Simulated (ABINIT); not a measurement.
# AlCo3C (Pm-3m) in ABINIT: reference runs

How does AlCo3C come out in PBE? The cell is run as given.

Program: ABINIT 10.8.3 (patched build). These are calculated values, not measurements. Logs are shortened: lines on timing, memory, paths and dates and some standing lists are left out, and cuts for length are marked. The log counts tension as positive stress, the text compression.

**1. The crystal as given**

It takes space group Pm-3m (No. 221, cubic). The conventional cell has a = 3.723 Å, b = 3.723 Å, c = 3.723 Å, α = 90.00°, β = 90.00°, γ = 90.00°. Co (site symmetry 4/mmm) has 2 C at 1.86 Å as nearest neighbours. Around Al (site symmetry m-3m) lie 12 Co at 2.63 Å. Around C (site symmetry m-3m) lie 6 Co at 1.86 Å.

The cell comes from a database or a generator and needn't be the stable form of this composition.

**2. Single point, PBE, collinear spin, ferromagnetic start**

Contents of run.abi:

```
pp_dirpath "./"
pseudos "Co.GGA_PBE-JTH.xml, Al.GGA_PBE-JTH.xml, C.GGA_PBE-JTH.xml"

structure "poscar:POSCAR"
natom 5

ecut 707.496042 eV
pawecutdg 48.0

kptopt 1
ngkpt 7 7 7
nshiftk 1
shiftk 0.0 0.0 0.0

ixc 11

nband 37
occopt 3
tsmear 0.05 eV

nsppol 2
spinat
     0.0000000000     0.0000000000     2.0000000000
     0.0000000000     0.0000000000     2.0000000000
     0.0000000000     0.0000000000     2.0000000000
     0.0000000000     0.0000000000     0.0000000000
     0.0000000000     0.0000000000     0.0000000000

nstep 100
tolvrs 1.0e-9

iomode 3
prtwf 0
prteig 0
prtebands 0
enunit 1
prtden 1
prtvha 1
prtvclmb 1
prtpot 1
```

Contents of POSCAR:

```
AlCo3C
1.0
    3.7229110000      0.0000000000      0.0000000000
    0.0000000000      3.7229110000      0.0000000000
    0.0000000000      0.0000000000      3.7229110000
Co Al C
3 1 1
Direct
    0.5000000000      0.5000000000      0.0000000000  Co
    0.5000000000      0.0000000000      0.5000000000  Co
    0.0000000000      0.5000000000      0.5000000000  Co
    0.0000000000      0.0000000000      0.0000000000  Al
    0.5000000000      0.5000000000      0.5000000000  C
```

Potentials or basis: JTH PAW PBE v2.0.

On the command line:

```console
> abinit run.abi > log 2>&1
```

run.abo:

```text
.Version 10.8.3 of ABINIT
 Symmetries : space group Pm -3 m (#221); Bravais cP (primitive cubic)
================================================================================
 Values of the parameters that define the memory need of the present run
     intxc =       0    ionmov =       0      iscf =      17    lmnmax =      18
     lnmax =       6     mgfft =      36  mpssoang =       3    mqgrid =    3001
     natom =       5  nloc_mem =       2    nspden =       2   nspinor =       1
    nsppol =       2      nsym =      48    n1xccc =       1    ntypat =       3
    occopt =       3   xclevel =       2
       mpw =        2236          nfft =       46656          nkpt =          20
 PAW method is used; the additional fine FFT grid is defined by:
   mgfftf=        45    nfftf =     91125
================================================================================
================================================================================

--------------------------------------------------------------------------------
------------- Echo of variables that govern the present computation ------------
--------------------------------------------------------------------------------
 -outvars: echo values of preprocessed input variables --------
            acell      1.0000000000E+00  1.0000000000E+00  1.0000000000E+00 Bohr
              amu      5.89332000E+01  2.69815390E+01  1.20110000E+01
             ecut      2.60000000E+01 Hartree
           enunit           1
              ixc          11
         kptrlatt        7    0    0      0    7    0      0    0    7
          kptrlen      4.92469753E+01
            natom           5
            nband          37
            ngfft          36      36      36
          ngfftdg          45      45      45
             nkpt          20
           nspden           2
           nsppol           2
            nstep         100
             nsym          48
           ntypat           3
           occopt           3
        pawecutdg      4.80000000E+01 Hartree
         pawxcdev           0
        prtebands           0
           prteig           0
           prtpot           1
         prtvclmb           1
           prtvha           1
            prtwf           0
            rprim      7.0352821811E+00  0.0000000000E+00  0.0000000000E+00
                       0.0000000000E+00  7.0352821811E+00  0.0000000000E+00
                       0.0000000000E+00  0.0000000000E+00  7.0352821811E+00
          spgroup         221
           spinat      0.0000000000E+00  0.0000000000E+00  2.0000000000E+00
                       0.0000000000E+00  0.0000000000E+00  2.0000000000E+00
                       0.0000000000E+00  0.0000000000E+00  2.0000000000E+00
                       0.0000000000E+00  0.0000000000E+00  0.0000000000E+00
                       0.0000000000E+00  0.0000000000E+00  0.0000000000E+00
           tolvrs      1.00000000E-09
           tsmear      1.83746611E-03 Hartree
            typat      1  1  1  2  3
           useylm           1
           xangst      1.8614555000E+00  1.8614555000E+00  0.0000000000E+00
                       1.8614555000E+00  0.0000000000E+00  1.8614555000E+00
                       0.0000000000E+00  1.8614555000E+00  1.8614555000E+00
                       0.0000000000E+00  0.0000000000E+00  0.0000000000E+00
                       1.8614555000E+00  1.8614555000E+00  1.8614555000E+00
            xcart      3.5176410906E+00  3.5176410906E+00  0.0000000000E+00
                       3.5176410906E+00  0.0000000000E+00  3.5176410906E+00
                       0.0000000000E+00  3.5176410906E+00  3.5176410906E+00
                       0.0000000000E+00  0.0000000000E+00  0.0000000000E+00
                       3.5176410906E+00  3.5176410906E+00  3.5176410906E+00
             xred      5.0000000000E-01  5.0000000000E-01  0.0000000000E+00
                       5.0000000000E-01  0.0000000000E+00  5.0000000000E-01
                       0.0000000000E+00  5.0000000000E-01  5.0000000000E-01
                       0.0000000000E+00  0.0000000000E+00  0.0000000000E+00
                       5.0000000000E-01  5.0000000000E-01  5.0000000000E-01
            znucl       27.00000   13.00000    6.00000

================================================================================

 chkinp: Checking input parameters for consistency.

================================================================================
== DATASET  1 ==================================================================

--- !DatasetInfo
iteration_state: {dtset: 1, }
dimensions: {natom: 5, nkpt: 20, mband: 37, nsppol: 2, nspinor: 1, nspden: 2, mpw: 2236, }
cutoff_energies: {ecut:  26.0, pawecutdg:  48.0, }
electrons: {nelect:   5.80000000E+01, charge:   0.00000000E+00, occopt:   3.00000000E+00, tsmear:   1.83746611E-03, }
[... 157 lines left out ...]
       0.500000000000      0.500000000000      0.000000000000
       0.500000000000      0.000000000000      0.500000000000
       0.000000000000      0.500000000000      0.500000000000
       0.000000000000      0.000000000000      0.000000000000
       0.500000000000      0.500000000000      0.500000000000
 rms dE/dt=  0.0000E+00; max dE/dt=  0.0000E+00; dE/dt below (all hartree)
    1       0.000000000000      0.000000000000      0.000000000000
    2       0.000000000000      0.000000000000      0.000000000000
    3       0.000000000000      0.000000000000      0.000000000000
    4       0.000000000000      0.000000000000      0.000000000000
    5       0.000000000000      0.000000000000      0.000000000000

 cartesian coordinates (angstrom) at end:
    1      1.86145550000000     1.86145550000000     0.00000000000000
    2      1.86145550000000     0.00000000000000     1.86145550000000
    3      0.00000000000000     1.86145550000000     1.86145550000000
    4      0.00000000000000     0.00000000000000     0.00000000000000
    5      1.86145550000000     1.86145550000000     1.86145550000000

 cartesian forces (hartree/bohr) at end:
    1     -0.00000000000000    -0.00000000000000    -0.00000000000000
    2     -0.00000000000000    -0.00000000000000    -0.00000000000000
    3     -0.00000000000000    -0.00000000000000    -0.00000000000000
    4     -0.00000000000000    -0.00000000000000    -0.00000000000000
    5     -0.00000000000000    -0.00000000000000    -0.00000000000000
 frms,max,avg= 0.0000000E+00 0.0000000E+00   0.000E+00  0.000E+00  0.000E+00 h/b

 cartesian forces (eV/Angstrom) at end:
    1     -0.00000000000000    -0.00000000000000    -0.00000000000000
    2     -0.00000000000000    -0.00000000000000    -0.00000000000000
    3     -0.00000000000000    -0.00000000000000    -0.00000000000000
    4     -0.00000000000000    -0.00000000000000    -0.00000000000000
    5     -0.00000000000000    -0.00000000000000    -0.00000000000000
 frms,max,avg= 0.0000000E+00 0.0000000E+00   0.000E+00  0.000E+00  0.000E+00 e/A
 length scales=  1.000000000000  1.000000000000  1.000000000000 bohr
              =  0.529177210544  0.529177210544  0.529177210544 angstroms
 Fermi (or HOMO) energy (eV) =  13.03537   Average Vxc (eV)= -12.24365
 Eigenvalues (   eV  ) for nkpt=  20  k points, SPIN UP:
 kpt#   1, nband= 37, wtk=  0.00292, kpt=  0.0000  0.0000  0.0000 (reduced coord)
 -81.99941  -81.97110  -81.97110  -45.77353  -45.77353  -45.77353  -45.05749  -45.05749
 -45.05749  -45.04424  -45.04424  -45.04424   -1.27337    4.97297    9.18952    9.18952
   9.18952    9.48943    9.48943    9.48943    9.73290    9.73290   11.76382   11.76382
  11.94835   11.94835   11.94835   12.89021   12.89021   12.89021   13.16782   16.41255
  16.42530   16.42530   16.42530   18.66095   18.66095
 prteigrs : prtvol=0 or 1, do not print more k-points.

 Eigenvalues (   eV  ) for nkpt=  20  k points, SPIN DOWN:
 kpt#   1, nband= 37, wtk=  0.00292, kpt=  0.0000  0.0000  0.0000 (reduced coord)
 -81.99942  -81.97111  -81.97111  -45.77354  -45.77354  -45.77354  -45.05750  -45.05750
 -45.05750  -45.04424  -45.04424  -45.04424   -1.27338    4.97299    9.18952    9.18952
   9.18952    9.48943    9.48943    9.48943    9.73290    9.73290   11.76382   11.76382
  11.94835   11.94835   11.94835   12.89021   12.89021   12.89021   13.16782   16.41256
  16.42531   16.42531   16.42531   18.66095   18.66095
 prteigrs : prtvol=0 or 1, do not print more k-points.

--- !EnergyTerms
iteration_state     : {dtset: 1, }
comment             : Components of total free energy in Hartree
kinetic             :  4.00326958238479E+01
hartree             :  1.39159578099534E+02
xc                  : -1.27924237003909E+01
Ewald energy        : -2.68475380410181E+02
psp_core            :  7.67592853920438E+00
local_psp           : -4.30825751749662E+02
PAW spherical_terms :  7.81089141861697E+01
internal            : -4.47116439211478E+02
'-kT*entropy'       : -7.11244432146591E-04
total_energy        : -4.47117150455910E+02
total_energy_eV     : -1.21666774782582E+04
...

--- !EnergyTermsDC
iteration_state     : {dtset: 1, }
comment             : '"Double-counting" decomposition of free energy'
band_energy         : -3.62203932959729E+01
Ewald energy        : -2.68475380410181E+02
psp_core            :  7.67592853920438E+00
xc_dc               : -1.36144745792885E+02
PAW spherical_terms : -1.39518487197561E+01
internal            : -4.47116439679591E+02
'-kT*entropy'       : -7.11244432146591E-04
total_energy_dc     : -4.47117150924023E+02
total_energy_dc_eV  : -1.21666774909962E+04
...

--- !EnergyTermsWithPAWCore
iteration_state     : {dtset: 1, }
comment             : 'Components of total free energy, including PAW core contributions'
Total energy        : -4.46131510775221E+03
Total energy DC     : -4.46131510822032E+03
Total energy (eV)   : -1.21398568562076E+05
Total energy DC (eV): -1.21398568574814E+05
...

 Cartesian components of stress tensor (hartree/bohr^3)
  sigma(1 1)=  1.67694451E-05  sigma(3 2)=  0.00000000E+00
  sigma(2 2)=  1.67694451E-05  sigma(3 1)=  0.00000000E+00
  sigma(3 3)=  1.67694451E-05  sigma(2 1)=  0.00000000E+00

-Cartesian components of stress tensor (GPa)         [Pressure= -4.9337E-01 GPa]
- sigma(1 1)=  4.93374109E-01  sigma(3 2)=  0.00000000E+00
- sigma(2 2)=  4.93374109E-01  sigma(3 1)=  0.00000000E+00
- sigma(3 3)=  4.93374109E-01  sigma(2 1)=  0.00000000E+00

== END DATASET(S) ==============================================================
================================================================================

 -outvars: echo values of variables after computation  --------
            acell      1.0000000000E+00  1.0000000000E+00  1.0000000000E+00 Bohr
           etotal     -4.4711715092E+02
            fcart     -0.0000000000E+00 -0.0000000000E+00 -0.0000000000E+00
                      -0.0000000000E+00 -0.0000000000E+00 -0.0000000000E+00
                      -0.0000000000E+00 -0.0000000000E+00 -0.0000000000E+00
                      -0.0000000000E+00 -0.0000000000E+00 -0.0000000000E+00
                      -0.0000000000E+00 -0.0000000000E+00 -0.0000000000E+00
            rprim      7.0352821811E+00  0.0000000000E+00  0.0000000000E+00
                       0.0000000000E+00  7.0352821811E+00  0.0000000000E+00
                       0.0000000000E+00  0.0000000000E+00  7.0352821811E+00
           strten      1.6769445100E-05  1.6769445100E-05  1.6769445100E-05
                       0.0000000000E+00  0.0000000000E+00  0.0000000000E+00
           xangst      1.8614555000E+00  1.8614555000E+00  0.0000000000E+00
                       1.8614555000E+00  0.0000000000E+00  1.8614555000E+00
                       0.0000000000E+00  1.8614555000E+00  1.8614555000E+00
                       0.0000000000E+00  0.0000000000E+00  0.0000000000E+00
                       1.8614555000E+00  1.8614555000E+00  1.8614555000E+00
             xred      5.0000000000E-01  5.0000000000E-01  0.0000000000E+00
                       5.0000000000E-01  0.0000000000E+00  5.0000000000E-01
                       0.0000000000E+00  5.0000000000E-01  5.0000000000E-01
                       0.0000000000E+00  0.0000000000E+00  0.0000000000E+00
                       5.0000000000E-01  5.0000000000E-01  5.0000000000E-01
 Calculation completed.
```

Wall time 6 min (1 thread of Arm Neoverse V1, shared host); peak memory 0.26 GiB.

What came out:

```yaml
Free_energy: -12166.6775 eV
Pressure: -0.5 GPa
Band_gap_on_the_k_mesh: none (metal or under the smearing width)
Net_moment: 0.00 μB per cell
```

Caveat: the starting moments collapsed, and a magnetic state may lie lower; the atomic spheres overlap.
